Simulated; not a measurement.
# Band structure of ScIn₃

```xyz
4
Lattice="4.4600 0.0000 0.0000 0.0000 4.4600 0.0000 0.0000 0.0000 4.4600" Properties=species:S:1:pos:R:3 pbc="T T T"
Sc    0.0000    0.0000    0.0000
In    0.0000    2.2300    2.2300
In    2.2300    0.0000    2.2300
In    2.2300    2.2300    0.0000
```

Atom numbers follow the list: Sc1, In2, In3, In4.

The conventional cell has a = 4.460 Å, b = 4.460 Å, c = 4.460 Å, α = 90.00°, β = 90.00°, γ = 90.00°. Sc (atom 1) is surrounded by 12 In at 3.15 Å. Around In (atom 2) lie 4 Sc at 3.15 Å and 8 In at 3.15 Å.

The cell is COD entry 1539387, as deposited and not checked against the literature; nothing was relaxed.

No spin–orbit coupling, which matters for the heavy atoms here.

Computed with DFT, PBE, all-electron LAPW, scalar-relativistic.

Numerical set-up: a Γ-centred 8×8×8 k mesh, Fermi–Dirac smearing of 0.08 eV, basis error target 1 meV/atom, no spin polarisation.

Points in fractions of the reciprocal vectors of this cell: Γ (0, 0, 0), X (0, 0.5, 0), M (0.5, 0.5, 0), R (0.5, 0.5, 0.5). The path joins them by straight lines in the order Γ–X–M–Γ–R–X–R–M; legs that retrace an earlier one aren't tabulated. Energies are in eV from the Fermi level.

Q: Metal or insulator at this level of theory?

A: No gap opens: metallic or semimetallic.

Q: Tabulate bands 35 to 40, counted from the lowest band of the run, along the path.

A: 
```json
{"k (1/Å)": "0.00", "point": "Γ", "band 35": "-1.99", "band 36": "-1.99", "band 37": "-1.99", "band 38": "1.34", "band 39": "1.34", "band 40": "1.34"}
{"k (1/Å)": "0.10", "point": "", "band 35": "-1.97", "band 36": "-1.97", "band 37": "-1.47", "band 38": "1.31", "band 39": "1.31", "band 40": "1.34"}
{"k (1/Å)": "0.20", "point": "", "band 35": "-1.89", "band 36": "-1.89", "band 37": "-0.84", "band 38": "1.24", "band 39": "1.24", "band 40": "1.34"}
{"k (1/Å)": "0.30", "point": "", "band 35": "-1.79", "band 36": "-1.79", "band 37": "-0.31", "band 38": "1.17", "band 39": "1.17", "band 40": "1.34"}
{"k (1/Å)": "0.40", "point": "", "band 35": "-1.67", "band 36": "-1.67", "band 37": "0.16", "band 38": "0.72", "band 39": "1.13", "band 40": "1.13"}
{"k (1/Å)": "0.50", "point": "", "band 35": "-1.56", "band 36": "-1.56", "band 37": "0.10", "band 38": "0.61", "band 39": "1.14", "band 40": "1.14"}
{"k (1/Å)": "0.60", "point": "", "band 35": "-1.48", "band 36": "-1.40", "band 37": "-0.46", "band 38": "1.02", "band 39": "1.20", "band 40": "1.20"}
{"k (1/Å)": "0.70", "point": "X", "band 35": "-1.46", "band 36": "-0.99", "band 37": "-0.95", "band 38": "1.23", "band 39": "1.23", "band 40": "1.24"}
{"k (1/Å)": "0.81", "point": "", "band 35": "-1.42", "band 36": "-1.06", "band 37": "-0.44", "band 38": "0.86", "band 39": "0.94", "band 40": "1.37"}
{"k (1/Å)": "0.91", "point": "", "band 35": "-1.44", "band 36": "-1.31", "band 37": "0.21", "band 38": "0.49", "band 39": "0.71", "band 40": "1.43"}
{"k (1/Å)": "1.01", "point": "", "band 35": "-2.04", "band 36": "-1.13", "band 37": "0.18", "band 38": "0.71", "band 39": "0.75", "band 40": "1.48"}
{"k (1/Å)": "1.11", "point": "", "band 35": "-2.72", "band 36": "-0.91", "band 37": "-0.07", "band 38": "0.88", "band 39": "1.08", "band 40": "1.53"}
{"k (1/Å)": "1.21", "point": "", "band 35": "-3.36", "band 36": "-0.67", "band 37": "-0.25", "band 38": "1.14", "band 39": "1.14", "band 40": "1.57"}
{"k (1/Å)": "1.31", "point": "", "band 35": "-3.88", "band 36": "-0.47", "band 37": "-0.35", "band 38": "1.12", "band 39": "1.42", "band 40": "1.60"}
{"k (1/Å)": "1.41", "point": "M", "band 35": "-4.10", "band 36": "-0.39", "band 37": "-0.39", "band 38": "1.11", "band 39": "1.55", "band 40": "1.62"}
{"k (1/Å)": "1.55", "point": "", "band 35": "-3.67", "band 36": "-0.54", "band 37": "-0.33", "band 38": "1.04", "band 39": "1.39", "band 40": "1.56"}
{"k (1/Å)": "1.69", "point": "", "band 35": "-2.68", "band 36": "-0.87", "band 37": "-0.14", "band 38": "0.44", "band 39": "1.42", "band 40": "1.60"}
{"k (1/Å)": "1.84", "point": "", "band 35": "-1.55", "band 36": "-1.23", "band 37": "-0.20", "band 38": "0.16", "band 39": "1.20", "band 40": "1.96"}
{"k (1/Å)": "1.98", "point": "", "band 35": "-1.54", "band 36": "-1.01", "band 37": "-0.14", "band 38": "0.52", "band 39": "0.73", "band 40": "1.95"}
{"k (1/Å)": "2.12", "point": "", "band 35": "-1.79", "band 36": "-1.39", "band 37": "-0.13", "band 38": "0.75", "band 39": "0.90", "band 40": "1.62"}
{"k (1/Å)": "2.26", "point": "", "band 35": "-1.94", "band 36": "-1.75", "band 37": "-1.18", "band 38": "1.22", "band 39": "1.25", "band 40": "1.41"}
{"k (1/Å)": "2.40", "point": "Γ", "band 35": "-1.99", "band 36": "-1.99", "band 37": "-1.99", "band 38": "1.34", "band 39": "1.34", "band 40": "1.34"}
{"k (1/Å)": "2.58", "point": "", "band 35": "-2.27", "band 36": "-1.15", "band 37": "-1.15", "band 38": "1.17", "band 39": "1.17", "band 40": "1.44"}
{"k (1/Å)": "2.75", "point": "", "band 35": "-2.81", "band 36": "-0.20", "band 37": "-0.20", "band 38": "0.76", "band 39": "0.76", "band 40": "1.56"}
{"k (1/Å)": "2.93", "point": "", "band 35": "-3.30", "band 36": "-0.59", "band 37": "-0.59", "band 38": "1.27", "band 39": "1.27", "band 40": "1.49"}
{"k (1/Å)": "3.10", "point": "", "band 35": "-3.58", "band 36": "-1.45", "band 37": "-1.45", "band 38": "0.24", "band 39": "1.71", "band 40": "1.71"}
{"k (1/Å)": "3.28", "point": "", "band 35": "-3.65", "band 36": "-2.24", "band 37": "-2.24", "band 38": "-1.29", "band 39": "1.84", "band 40": "1.84"}
{"k (1/Å)": "3.45", "point": "", "band 35": "-3.69", "band 36": "-2.81", "band 37": "-2.81", "band 38": "-2.59", "band 39": "1.67", "band 40": "1.85"}
{"k (1/Å)": "3.62", "point": "R", "band 35": "-4.19", "band 36": "-3.03", "band 37": "-3.03", "band 38": "-3.03", "band 39": "1.34", "band 40": "1.85"}
{"k (1/Å)": "3.77", "point": "", "band 35": "-3.67", "band 36": "-2.96", "band 37": "-2.93", "band 38": "-2.67", "band 39": "1.56", "band 40": "1.85"}
{"k (1/Å)": "3.91", "point": "", "band 35": "-3.25", "band 36": "-2.77", "band 37": "-2.63", "band 38": "-1.66", "band 39": "1.70", "band 40": "1.90"}
{"k (1/Å)": "4.05", "point": "", "band 35": "-2.86", "band 36": "-2.46", "band 37": "-2.13", "band 38": "-0.45", "band 39": "1.61", "band 40": "1.93"}
{"k (1/Å)": "4.19", "point": "", "band 35": "-2.42", "band 36": "-2.05", "band 37": "-1.45", "band 38": "0.64", "band 39": "1.48", "band 40": "1.88"}
{"k (1/Å)": "4.34", "point": "", "band 35": "-1.96", "band 36": "-1.58", "band 37": "-0.60", "band 38": "1.04", "band 39": "1.37", "band 40": "1.43"}
{"k (1/Å)": "4.48", "point": "", "band 35": "-1.60", "band 36": "-1.15", "band 37": "-0.07", "band 38": "0.37", "band 39": "1.28", "band 40": "1.39"}
{"k (1/Å)": "4.62", "point": "X", "band 35": "-1.46", "band 36": "-0.99", "band 37": "-0.95", "band 38": "1.23", "band 39": "1.23", "band 40": "1.24"}
{"k (1/Å)": "5.62", "point": "R", "band 35": "-4.19", "band 36": "-3.03", "band 37": "-3.03", "band 38": "-3.03", "band 39": "1.34", "band 40": "1.85"}
{"k (1/Å)": "5.72", "point": "", "band 35": "-3.78", "band 36": "-3.10", "band 37": "-2.88", "band 38": "-2.88", "band 39": "1.46", "band 40": "1.84"}
{"k (1/Å)": "5.82", "point": "", "band 35": "-3.29", "band 36": "-3.08", "band 37": "-2.49", "band 38": "-2.49", "band 39": "1.63", "band 40": "1.80"}
{"k (1/Å)": "5.92", "point": "", "band 35": "-3.53", "band 36": "-2.27", "band 37": "-1.99", "band 38": "-1.99", "band 39": "1.65", "band 40": "1.76"}
{"k (1/Å)": "6.02", "point": "", "band 35": "-3.75", "band 36": "-1.44", "band 37": "-1.44", "band 38": "-1.39", "band 39": "1.62", "band 40": "1.71"}
{"k (1/Å)": "6.12", "point": "", "band 35": "-3.94", "band 36": "-0.93", "band 37": "-0.93", "band 38": "-0.46", "band 39": "1.59", "band 40": "1.66"}
{"k (1/Å)": "6.22", "point": "", "band 35": "-4.06", "band 36": "-0.54", "band 37": "-0.54", "band 38": "0.49", "band 39": "1.56", "band 40": "1.63"}
{"k (1/Å)": "6.32", "point": "M", "band 35": "-4.10", "band 36": "-0.39", "band 37": "-0.39", "band 38": "1.11", "band 39": "1.55", "band 40": "1.62"}
```

Run time: the run behind this (4 atoms in its input) needed 53 s on one thread of Arm Neoverse V2, with a peak memory of 0.47 GiB. Command: `dft run input.yaml --threads 1 --pin off --max-ram 4096MiB --backend cpu --events-out ev --progress --plain --runs-dir out`. The host was shared, so the time is rough. The program was a development build.
